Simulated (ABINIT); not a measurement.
A run of ABINIT 10.8.3 (patched build):

The input run.abi:

```
ndtset 2

pp_dirpath "./"
pseudos "Si.GGA_PBE-JTH.xml, C.GGA_PBE-JTH.xml"

acell 3*1.0 Angstrom
rprim
     0.0000000000     2.1790000000     2.1790000000
     2.1790000000     0.0000000000     2.1790000000
     2.1790000000     2.1790000000     0.0000000000
ntypat 2
znucl 14 6
natom 2
typat 1 2
xred
     0.0000000000     0.0000000000     0.0000000000
     0.7500000000     0.7500000000     0.7500000000

ecut 20.0
pawecutdg 40.0

ixc 27

occopt 3
tsmear 0.05 eV

nstep 100

iomode 3
prtwf 0
prteig 0
prtebands 0
enunit 1
prtden1 1

kptopt1 1
ngkpt1 10 10 10
nshiftk1 1
shiftk1 0.0 0.0 0.0
nband1 8
tolvrs1 1.0e-9

iscf2 -2
getden2 1
nband2 12
nbdbuf2 2
tolwfr2 1.0e-12
kptopt2 -9
ndivsm2 5
prteig2 1
prtvol2 -3
kptbounds2
     0.0000000000     0.0000000000     0.0000000000
     0.5000000000     0.0000000000     0.5000000000
     0.5000000000     0.2500000000     0.7500000000
     0.3750000000     0.3750000000     0.7500000000
     0.0000000000     0.0000000000     0.0000000000
     0.5000000000     0.5000000000     0.5000000000
     0.6250000000     0.2500000000     0.6250000000
     0.5000000000     0.2500000000     0.7500000000
     0.5000000000     0.5000000000     0.5000000000
     0.3750000000     0.3750000000     0.7500000000
```

Potentials or basis: JTH PAW PBE v2.0.

The run is started by

```bash
$ abinit run.abi > log 2>&1
```

Hardware: 1 thread of Arm Neoverse V1 (shared host).

Q: Estimate the wall time of this run.

A: Run time: 32 s on 1 thread of Arm Neoverse V1, on a shared host, peak memory 0.11 GiB. Counts: scf iterations 19, k points 47, bands 8, plane waves 610.
